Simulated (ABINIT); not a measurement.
# Mg2Ge (Fm-3m) in ABINIT: convergence with k mesh

Aim: find how far k mesh must go before the results for Mg2Ge settle, at PBEsol. This setting moves, with any that are tied to it; all else stays.

All numbers are computed with ABINIT 10.8.3 (patched build); they aren't measurements. Logs are shortened: lines on timing, memory, paths and dates and some standing lists are left out, and cuts for length are marked. The log counts tension as positive stress, the text compression.

**1. Starting point**

It takes space group Fm-3m (No. 225, cubic). Conventional cell: a = 6.378 Å, b = 6.378 Å, c = 6.378 Å, α = 90.00°, β = 90.00°, γ = 90.00°. Ge (site symmetry m-3m) is surrounded by 8 Mg at 2.76 Å. Mg (site symmetry -43m) is surrounded by 4 Ge at 2.76 Å.

**2. With k mesh 1 × 1 × 1**

run.abi

```
# Pseudopotentials
pp_dirpath "./"
pseudos "Ge.GGA_PBE-JTH.xml, Mg.GGA_PBE-JTH.xml"

# Structure
acell 3*1.0
rprim
     0.0000000000     6.0263366114     6.0263366114
     6.0263366114     0.0000000000     6.0263366114
     6.0263366114     6.0263366114     0.0000000000
ntypat 2
znucl 32 12
natom 3
typat 1 2 2
xred
     0.0000000000     0.0000000000     0.0000000000
     0.7500000000     0.7500000000     0.7500000000
     0.2500000000     0.2500000000     0.2500000000

# Plane-wave basis
ecut 22.0
pawecutdg 44.0
pawxcdev 0

# k points
kptopt 1
ngkpt 1 1 1
nshiftk 1
shiftk 0.0 0.0 0.0

# Exchange and correlation
ixc -116133

# Bands and occupations
nband 21
occopt 4
tsmear 0.00183747

# SCF cycle
nstep 100
tolvrs 1.0e-9

# Output
iomode 3
prtwf 0
prtden 0
prteig 0
prtebands 0
enunit 2
```

Potentials or basis: JTH PAW PBE v2.0.

Launch:

```console
$ abinit run.abi > log 2>&1
```

Wall time 12 s (1 thread of Arm Neoverse V2, shared host); peak memory 0.12 GiB.

It converged, with:

```yaml
Free_energy: -6040.3534 eV
Pressure: 8.6 GPa
Band_gap_on_the_k_mesh: 0.97 eV, direct
Valence_electrons_inside_the_program's_atomic_spheres: Ge 12.73; Mg 8.12
```

**3. With k mesh 2 × 2 × 2**

Changes to run.abi since step 2:

```diff
@@ -26,3 +26,3 @@
 kptopt 1
-ngkpt 1 1 1
+ngkpt 2 2 2
 nshiftk 1
```

Potentials or basis: JTH PAW PBE v2.0.

Launch:

```console
$ abinit run.abi > log 2>&1
```

It took 19 s on 1 thread of Arm Neoverse V2, shared host; peak memory 0.12 GiB.

It converged, with:

* Free energy: -6051.4819 eV
* Pressure: -0.5 GPa
* Band gap on the k mesh: none (metal or under the smearing width)
* Valence electrons inside the program's atomic spheres: Ge 12.46; Mg 8.19

**4. With k mesh 3 × 3 × 3**

Changes to run.abi since step 3:

```diff
@@ -26,3 +26,3 @@
 kptopt 1
-ngkpt 2 2 2
+ngkpt 3 3 3
 nshiftk 1
```

Launch:

```console
$ abinit run.abi > log 2>&1
```

Run time: 15 s. Hardware: 1 thread of Arm Neoverse V2, shared host; peak memory 0.12 GiB.

The run converged. Its results:

```
Free energy                                           : -6053.0918 eV
Pressure                                              : -0.8 GPa
Band gap on the k mesh                                : 0.73 eV, indirect (least direct gap 0.97 eV)
Valence electrons inside the program's atomic spheres : Ge 12.46; Mg 8.20
```

**5. With k mesh 4 × 4 × 4**

Changes to run.abi since step 4:

```diff
@@ -26,3 +26,3 @@
 kptopt 1
-ngkpt 3 3 3
+ngkpt 4 4 4
 nshiftk 1
```

Launch:

```console
$ abinit run.abi > log 2>&1
```

Run time: 20 s. Hardware: 1 thread of Arm Neoverse V2, shared host; peak memory 0.13 GiB.

It converged, with:

- Free energy: -6053.4745 eV
- Pressure: -0.8 GPa
- Band gap on the k mesh: 0.05 eV, indirect (least direct gap 0.99 eV)
- Valence electrons inside the program's atomic spheres: Ge 12.44; Mg 8.21

**6. With k mesh 5 × 5 × 5**

Changes to run.abi since step 5:

```diff
@@ -26,3 +26,3 @@
 kptopt 1
-ngkpt 4 4 4
+ngkpt 5 5 5
 nshiftk 1
```

Potentials or basis: JTH PAW PBE v2.0.

Launch:

```console
$ abinit run.abi > log 2>&1
```

Run time: 23 s. Hardware: 1 thread of Arm Neoverse V2, shared host; peak memory 0.13 GiB.

The run converged. Its results:

| Quantity | Value |
| --- | --- |
| Free energy | -6053.5903 eV |
| Pressure | -0.7 GPa |
| Band gap on the k mesh | 0.34 eV, indirect (least direct gap 1.00 eV) |
| Valence electrons inside the program's atomic spheres | Ge 12.43; Mg 8.21 |

**7. With k mesh 6 × 6 × 6**

Changes to run.abi since step 6:

```diff
@@ -26,3 +26,3 @@
 kptopt 1
-ngkpt 5 5 5
+ngkpt 6 6 6
 nshiftk 1
```

Launch:

```console
$ abinit run.abi > log 2>&1
```

Wall time 29 s (1 thread of Arm Neoverse V2, shared host); peak memory 0.14 GiB.

It converged, with:

```
Free energy                                           : -6053.6306 eV
Pressure                                              : -0.6 GPa
Band gap on the k mesh                                : 0.09 eV, indirect (least direct gap 1.00 eV)
Valence electrons inside the program's atomic spheres : Ge 12.43; Mg 8.21
```

**8. With k mesh 7 × 7 × 7**

Changes to run.abi since step 7:

```diff
@@ -26,3 +26,3 @@
 kptopt 1
-ngkpt 6 6 6
+ngkpt 7 7 7
 nshiftk 1
```

Launch:

```console
$ abinit run.abi > log 2>&1
```

Wall time 36 s (1 thread of Arm Neoverse V2, shared host); peak memory 0.14 GiB.

It converged, with:

```
Free energy                                           : -6053.6459 eV
Pressure                                              : -0.6 GPa
Band gap on the k mesh                                : 0.23 eV, indirect (least direct gap 1.00 eV)
Valence electrons inside the program's atomic spheres : Ge 12.43; Mg 8.21
```

**9. With k mesh 9 × 9 × 9**

Changes to run.abi since step 8:

```diff
@@ -26,3 +26,3 @@
 kptopt 1
-ngkpt 7 7 7
+ngkpt 9 9 9
 nshiftk 1
```

Potentials or basis: JTH PAW PBE v2.0.

Launch:

```console
$ abinit run.abi > log 2>&1
```

It took 55 s on 1 thread of Arm Neoverse V2, shared host; peak memory 0.16 GiB.

It converged, with:

* Free energy: -6053.6548 eV
* Pressure: -0.6 GPa
* Band gap on the k mesh: 0.18 eV, indirect (least direct gap 1.00 eV)
* Valence electrons inside the program's atomic spheres: Ge 12.43; Mg 8.21

**10. With k mesh 10 × 10 × 10**

Changes to run.abi since step 9:

```diff
@@ -26,3 +26,3 @@
 kptopt 1
-ngkpt 9 9 9
+ngkpt 10 10 10
 nshiftk 1
```

Potentials or basis: JTH PAW PBE v2.0.

Launch:

```console
$ abinit run.abi > log 2>&1
```

run.abo:

```text
.Version 10.8.3 of ABINIT
 Symmetries : space group Fm -3 m (#225); Bravais cF (face-center cubic)
================================================================================
 Values of the parameters that define the memory need of the present run
     intxc =       0    ionmov =       0      iscf =      17    lmnmax =      18
     lnmax =       6     mgfft =      36  mpssoang =       3    mqgrid =    3001
     natom =       3  nloc_mem =       2    nspden =       1   nspinor =       1
    nsppol =       1      nsym =      48    n1xccc =       1    ntypat =       2
    occopt =       4   xclevel =       2
       mpw =        2182          nfft =       46656          nkpt =          47
 PAW method is used; the additional fine FFT grid is defined by:
   mgfftf=        54    nfftf =    157464
================================================================================
================================================================================

--------------------------------------------------------------------------------
------------- Echo of variables that govern the present computation ------------
--------------------------------------------------------------------------------
 -outvars: echo values of preprocessed input variables --------
            acell      1.0000000000E+00  1.0000000000E+00  1.0000000000E+00 Bohr
              amu      7.26100000E+01  2.43050000E+01
             ecut      2.20000000E+01 Hartree
           enunit           2
              ixc     -116133
         kptrlatt       10    0    0      0   10    0      0    0   10
          kptrlen      8.52252697E+01
            natom           3
            nband          21
            ngfft          36      36      36
          ngfftdg          54      54      54
             nkpt          47
            nstep         100
             nsym          48
           ntypat           2
           occopt           4
        pawecutdg      4.40000000E+01 Hartree
[... 202 lines left out ...]
local_psp           : -1.64398466275800E+02
PAW spherical_terms : -2.05243504271236E+01
internal            : -2.22467758338509E+02
'-kT*entropy'       :  2.90651808320986E-06
total_energy        : -2.22467755431990E+02
total_energy_eV     : -6.05365602033633E+03
...

--- !EnergyTermsDC
iteration_state     : {dtset: 1, }
comment             : '"Double-counting" decomposition of free energy'
band_energy         : -3.30995703957833E+01
Ewald energy        : -1.02991098142355E+02
psp_core            :  3.37604558592058E+00
xc_dc               : -5.18945780209597E+01
PAW spherical_terms : -3.78585597529813E+01
internal            : -2.22467760726159E+02
'-kT*entropy'       :  2.90651808320986E-06
total_energy_dc     : -2.22467757819640E+02
total_energy_dc_eV  : -6.05365608530760E+03
...

--- !EnergyTermsWithPAWCore
iteration_state     : {dtset: 1, }
comment             : 'Components of total free energy, including PAW core contributions'
Total energy        : -2.49731311567025E+03
Total energy DC     : -2.49731311805790E+03
Total energy (eV)   : -6.79553517676575E+04
Total energy DC (eV): -6.79553518326287E+04
...

 Cartesian components of stress tensor (hartree/bohr^3)
  sigma(1 1)=  1.90967461E-05  sigma(3 2)=  0.00000000E+00
  sigma(2 2)=  1.90967461E-05  sigma(3 1)=  0.00000000E+00
  sigma(3 3)=  1.90967461E-05  sigma(2 1)=  0.00000000E+00

-Cartesian components of stress tensor (GPa)         [Pressure= -5.6185E-01 GPa]
- sigma(1 1)=  5.61845667E-01  sigma(3 2)=  0.00000000E+00
- sigma(2 2)=  5.61845667E-01  sigma(3 1)=  0.00000000E+00
- sigma(3 3)=  5.61845667E-01  sigma(2 1)=  0.00000000E+00

== END DATASET(S) ==============================================================
================================================================================

 -outvars: echo values of variables after computation  --------
            acell      1.0000000000E+00  1.0000000000E+00  1.0000000000E+00 Bohr
           etotal     -2.2246775782E+02
            fcart      1.8617206140E-30 -0.0000000000E+00 -1.8617206140E-30
                      -2.3271507675E-30 -1.3962904605E-30  5.1197316886E-30
                       4.6543015351E-31  1.3962904605E-30 -3.2580110745E-30
            rprim      0.0000000000E+00  6.0263366114E+00  6.0263366114E+00
                       6.0263366114E+00  0.0000000000E+00  6.0263366114E+00
                       6.0263366114E+00  6.0263366114E+00  0.0000000000E+00
           strten      1.9096746075E-05  1.9096746075E-05  1.9096746075E-05
                       0.0000000000E+00  0.0000000000E+00  0.0000000000E+00
           xangst      0.0000000000E+00  0.0000000000E+00  0.0000000000E+00
                       4.7834999967E+00  4.7834999967E+00  4.7834999967E+00
                       1.5944999989E+00  1.5944999989E+00  1.5944999989E+00
             xred      0.0000000000E+00  0.0000000000E+00  0.0000000000E+00
                       7.5000000000E-01  7.5000000000E-01  7.5000000000E-01
                       2.5000000000E-01  2.5000000000E-01  2.5000000000E-01
 Calculation completed.
```

It took 70 s on 1 thread of Arm Neoverse V2, shared host; peak memory 0.18 GiB.

Results:

```yaml
Free_energy: -6053.6561 eV
Pressure: -0.6 GPa
Band_gap_on_the_k_mesh: 0.10 eV, indirect (least direct gap 1.00 eV)
Valence_electrons_inside_the_program's_atomic_spheres: Ge 12.43; Mg 8.21
```

**11. Result**

| k mesh | energy less the tightest run (meV/atom) | pressure (GPa) | gap on the mesh (eV) | SCF cycles | CPU time (s) | peak memory (GiB) |
| --- | --- | --- | --- | --- | --- | --- |
| 1 × 1 × 1 | 4434.24 | 8.63 | 0.966 | 13 | 12 | 0.12 |
| 2 × 2 × 2 | 724.71 | -0.46 | 0.000 | 19 | 19 | 0.12 |
| 3 × 3 × 3 | 188.10 | -0.75 | 0.731 | 12 | 15 | 0.12 |
| 4 × 4 × 4 | 60.53 | -0.76 | 0.053 | 13 | 20 | 0.13 |
| 5 × 5 × 5 | 21.92 | -0.67 | 0.344 | 12 | 23 | 0.13 |
| 6 × 6 × 6 | 8.49 | -0.62 | 0.087 | 12 | 29 | 0.14 |
| 7 × 7 × 7 | 3.40 | -0.60 | 0.230 | 12 | 36 | 0.14 |
| 9 × 9 × 9 | 0.42 | -0.57 | 0.180 | 12 | 55 | 0.16 |
| 10 × 10 × 10 | 0.00 | -0.56 | 0.097 | 12 | 70 | 0.18 |

Against the tightest run, the energy stays within 1 meV/atom from 9 × 9 × 9 on; the pressure stays within 0.1 GPa from 6 × 6 × 6 on. Not settled before the last step: the gap on the mesh (to 0.01 eV). Meshes of other sizes hit other points, so gaps and Fermi surfaces needn't settle smoothly. The tightest run that finished is the yardstick and may itself not be fully converged.

Caveats: the PAW data sets were made with another functional, which shifts forces and pressure a little.
